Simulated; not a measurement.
## Calculated with an electronic-structure code: RhPb2, vacancy hop by nudged elastic band

The input file (plane waves):

```yaml
crystal:
  lattice:
    - [-6.72538, 6.72538, 5.87589]
    - [6.72538, -6.72538, 5.87589]
    - [3.36269, 3.36269, -2.937945]
  atoms:
    - { symbol: Rh, position: [0.12852205, 0.125193, 0.00252546] }
    - { symbol: Rh, position: [0.37687164, 0.37489403, -0.00208102] }
    - { symbol: Pb, position: [0.33477049, 0.08086909, 0.83447205] }
    - { symbol: Pb, position: [0.08303854, 0.16486676, 0.5000705] }
    - { symbol: Pb, position: [0.16686715, 0.41764375, 0.16904379] }
    - { symbol: Pb, position: [0.41357137, 0.32919061, 0.49924202] }
    - { symbol: Rh, position: [0.12496483, 0.62413308, -0.00165143] }
    - { symbol: Rh, position: [0.37641545, 0.87769316, 0.00454063] }
    - { symbol: Pb, position: [0.33322962, 0.58307411, 0.83716012] }
    - { symbol: Pb, position: [0.08358912, 0.66852845, 0.50392061] }
    - { symbol: Pb, position: [0.16822435, 0.92049672, 0.16899356] }
    - { symbol: Pb, position: [0.41404286, 0.82845891, 0.49696293] }
    - { symbol: Rh, position: [0.87760202, 0.3750626, 0.00338652] }
    - { symbol: Pb, position: [0.83574278, 0.08295676, 0.83483685] }
    - { symbol: Pb, position: [0.58619359, 0.17289217, 0.50546986] }
    - { symbol: Pb, position: [0.66726108, 0.41525899, 0.17433493] }
    - { symbol: Pb, position: [0.91528124, 0.33431814, 0.49790979] }
    - { symbol: Rh, position: [0.6291015, 0.62509426, -0.00031918] }
    - { symbol: Rh, position: [0.8773937, 0.87811243, 0.0027769] }
    - { symbol: Pb, position: [0.83246525, 0.58386072, 0.83397129] }
    - { symbol: Pb, position: [0.5838562, 0.66586621, 0.49796285] }
    - { symbol: Pb, position: [0.66610305, 0.91773609, 0.16386836] }
    - { symbol: Pb, position: [0.91656775, 0.83268704, 0.49804078] }
kpoints:
  mp_grid: { grid: [2, 2, 3] }
magnetization:
  spin_polarized: false
scf:
  occupations: { method: fermi_dirac, width: 0.05 }
hamiltonian:
  pseudopotentials: { kind: paw }
  xc: pbe
basis:
  ecutwfc: 420
neb:
  images: 3
  relax_end_points: true
  climbing: true
  f_tol: 0.1
  max_iterations: 40
  order_check: false
  final_atoms:
    - { symbol: Rh, position: [0.12852205, 0.125193, 0.00252546] }
    - { symbol: Rh, position: [0.37687164, 0.37489403, -0.00208102] }
    - { symbol: Pb, position: [0.33477049, 0.08086909, 0.83447205] }
    - { symbol: Pb, position: [0.08303854, 0.16486676, 0.5000705] }
    - { symbol: Pb, position: [0.16686715, 0.41764375, 0.16904379] }
    - { symbol: Pb, position: [0.41357137, 0.32919061, 0.49924202] }
    - { symbol: Rh, position: [0.12496483, 0.62413308, -0.00165143] }
    - { symbol: Rh, position: [0.62574723, 1.12642675, 0.00450594] }
    - { symbol: Pb, position: [0.33322962, 0.58307411, 0.83716012] }
    - { symbol: Pb, position: [0.08358912, 0.66852845, 0.50392061] }
    - { symbol: Pb, position: [0.16822435, 0.92049672, 0.16899356] }
    - { symbol: Pb, position: [0.41404286, 0.82845891, 0.49696293] }
    - { symbol: Rh, position: [0.87760202, 0.3750626, 0.00338652] }
    - { symbol: Pb, position: [0.83574278, 0.08295676, 0.83483685] }
    - { symbol: Pb, position: [0.58619359, 0.17289217, 0.50546986] }
    - { symbol: Pb, position: [0.66726108, 0.41525899, 0.17433493] }
    - { symbol: Pb, position: [0.91528124, 0.33431814, 0.49790979] }
    - { symbol: Rh, position: [0.6291015, 0.62509426, -0.00031918] }
    - { symbol: Rh, position: [0.8773937, 0.87811243, 0.0027769] }
    - { symbol: Pb, position: [0.83246525, 0.58386072, 0.83397129] }
    - { symbol: Pb, position: [0.5838562, 0.66586621, 0.49796285] }
    - { symbol: Pb, position: [0.66610305, 0.91773609, 0.16386836] }
    - { symbol: Pb, position: [0.91656775, 0.83268704, 0.49804078] }
```

Launch command:

```bash
dft run input.yaml --threads 4 --pin off --max-ram 8192MiB --backend cpu --events-out ev --progress --plain --runs-dir out
```

Origin of the cell: a database entry, scaled a little.

The cell is 2×2×1 cells of RhPb2 with one Rh taken out; atom 8 (Rh) hops into the empty site, 2.93 Å away before the end points are relaxed. All atoms were shaken by about 0.02 Å first.

Output (shortened):

```
Warning: neb: disabling space-group detection — the band's intermediate images generally break the endpoint symmetry, so no spatial operation reduces the k-mesh or symmetrises the density, ex […]
Pseudopotentials: kind: paw
Pseudopotential: Rh, paw, valence charge 17, recommended cutoff 420 eV (normal), Rh.paw
Pseudopotential: Pb, paw, valence charge 14, recommended cutoff 420 eV (normal), Pb.paw
Functional definition: PBE
  exchange = pbe_x(kappa = kappa, mu = beta*pi^2/3)
  correlation = pbe_c(beta = beta)
parallel-image band execution: 3 concurrent image workers
NEB image 0
Crystal: 23 atoms, lattice volume = 531.542 Å³
Basis set: ecut = 420 eV, 10385 PW (Γ), exchange–correlation on 150×150×80 points (8 copies of the dense FFT grid, shifted against one another)
Bands: 206, of which v1, the nominal top of the filled ones, is band 172 counted from 1 (171 counted from 0)
[… 6 lines left out …]
Initial density: superposition of atomic densities (neutral atoms: chi_scale 0, normalization atom), corrected by the library's trained network
Functional: x = pbe(κ = 0.804, μ = 0.219515), c = pbe(β = 0.066725)
SCF iter   1: F=—  HF=-235323.587850 eV  Δρ=3.53e-3  dr2=5.65e-2  defer=101
SCF iter   2: F=—  HF=-235323.594650 eV  Δρ=1.86e-3  dr2=2.11e-2  defer=127
SCF iter   3: F=—  HF=-235323.593412 eV  Δρ=3.70e-4  dr2=2.07e-3  defer=127
[… 2 lines left out …]
SCF iter   6: F=—  HF=-235323.593937 eV  Δρ=1.17e-5  dr2=1.43e-6  defer=127
SCF iter   7: F=—  HF=-235323.593937 eV  Δρ=3.71e-6  dr2=2.04e-7  defer=127
SCF iter   8: F=-235323.593937 eV  HF=-235323.593937 eV  Δρ=1.65e-6  dr2=3.61e-8
NEB iter   1: max|band force component| = 2.052e0 eV/Å  barrier→ = 1.8517 eV  barrier← = 1.8518 eV  Δτ_max = 0.2000 Å  (53 SCF iters)
NEB iter   2: max|band force component| = 7.378e-1 eV/Å  barrier→ = 1.1812 eV  barrier← = 1.1813 eV  Δτ_max = 0.1089 Å  (25 SCF iters)
NEB iter   3: max|band force component| = 1.715e-1 eV/Å  barrier→ = 1.0541 eV  barrier← = 1.0541 eV  CI = image 2  Δτ_max = 0.0247 Å  (23 SCF iters)
NEB iter   4: max|band force component| = 4.333e-2 eV/Å  barrier→ = 1.0420 eV  barrier← = 1.0420 eV  CI = image 2  Δτ_max = 0.0158 Å  (18 SCF iters)
NEB iter   5: max|band force component| = 4.078e-2 eV/Å  barrier→ = 1.0388 eV  barrier← = 1.0388 eV  CI = image 2  Δτ_max = 0.0000 Å  (6 SCF iters)
--- NEB band (5 images, 5 band iterations, 125 SCF iterations, 90 more in tests of the images' electronic states and relaxations of end points) ---
  forward barrier  = 1.038784 eV
  backward barrier = 1.038844 eV
  lagrangian_above_aufbau_ev (what the smearing adds, to first order; not taken off the barriers): saddle image -0.066566 eV, end points -0.061531 and -0.061283 eV
  climbing image's point = of an order that was not read
  energies are F+E_penalty+E_count in eV, relative to image 0
  image     s (Å)  Δ vs image 0  max|band force component| (eV/Å)
      0    0.0000      0.000000                                 —
      1    0.7645      0.489069                          4.078e-2
  *   2    1.5348      1.038784                          1.704e-2
      3    2.3042      0.489820                          4.074e-2
      4    3.0681     -0.000060                                 —
```

The converged band:

| image | path over all atoms (Å) | ΔF (eV) | Rh x | y | z (Å) |
| --- | --- | --- | --- | --- | --- |
| 0 | 0.00 | 0.000 | 3.38 | -3.33 | 7.36 |
| 1 | 0.76 | 0.489 | 3.36 | -3.35 | 8.06 |
| 2 | 1.53 | 1.039 | 3.36 | -3.36 | 8.82 |
| 3 | 2.30 | 0.490 | 3.36 | -3.36 | 9.58 |
| 4 | 3.07 | 0.000 | 3.35 | -3.38 | 10.27 |

Highest image (2), forces in eV/Å:

```xyz
23
Lattice="-6.725 6.725 5.876 6.725 -6.725 5.876 3.363 3.363 -2.938" Properties=species:S:1:pos:R:3:forces:R:3 pbc="T T T" image=2
Rh   -0.013    0.032    1.455    0.001    0.006   -0.009
Rh    0.029   -0.022    4.403    0.006   -0.004    0.012
Pb    1.184    4.356    0.004    0.009   -0.013    0.002
Pb    2.292    1.087   -0.003    0.003   -0.008    0.003
Pb    2.224   -1.152    2.958    0.002   -0.002    0.001
Pb    1.134    2.265    2.927    0.008    0.004    0.002
Rh    3.386   -3.375    4.414    0.017   -0.004    0.009
Rh    3.363   -3.355    8.816    0.000    0.000    0.000
Pb    4.494    1.104    2.994    0.000    0.007   -0.001
Pb    5.567   -2.129    2.994    0.006    0.002    0.006
Pb    5.606   -4.499    5.883   -0.002    0.005   -0.009
Pb    4.337   -1.262    5.972   -0.003   -0.004   -0.006
Rh   -3.386    3.390    7.341   -0.017    0.004   -0.009
Pb   -2.244    7.877    2.935    0.003   -0.006    0.009
Pb   -0.975    4.640    2.845    0.003    0.004    0.006
Pb   -1.131    2.274    5.824    0.000   -0.007    0.001
Pb   -2.204    5.507    5.823   -0.006   -0.001   -0.006
Rh   -0.029    0.037    7.352   -0.006    0.004   -0.012
Rh    0.013   -0.017   10.301   -0.001   -0.006    0.009
Pb    1.139    4.530    5.859   -0.001    0.002   -0.001
Pb    2.228    1.113    5.890   -0.008   -0.004   -0.002
Pb    2.178   -0.979    8.813   -0.009    0.013   -0.002
Pb    1.071    2.290    8.820   -0.003    0.008   -0.003
```

Barrier of this path: 1.04 eV forwards, 1.04 eV backwards, after 5 band iterations.

Caveats: no moments, though an odd count or open d shells may carry them; no spin-orbit coupling, though heavy elements are present; the k mesh is coarse if the cell is a metal; a small cell with a neutral vacancy and no spin, whose shape can make like sites unlike; the cell is held at a rescaled volume, and strain moves barriers; the hop was drawn among near neighbours and need not be the easiest path; few images and a loose tolerance, and neither the top nor the ends were tested for their order.

The run took 11 min on 4 threads of Arm Neoverse V2 (shared host), peak memory 4.1 GiB, from the program's own first density.
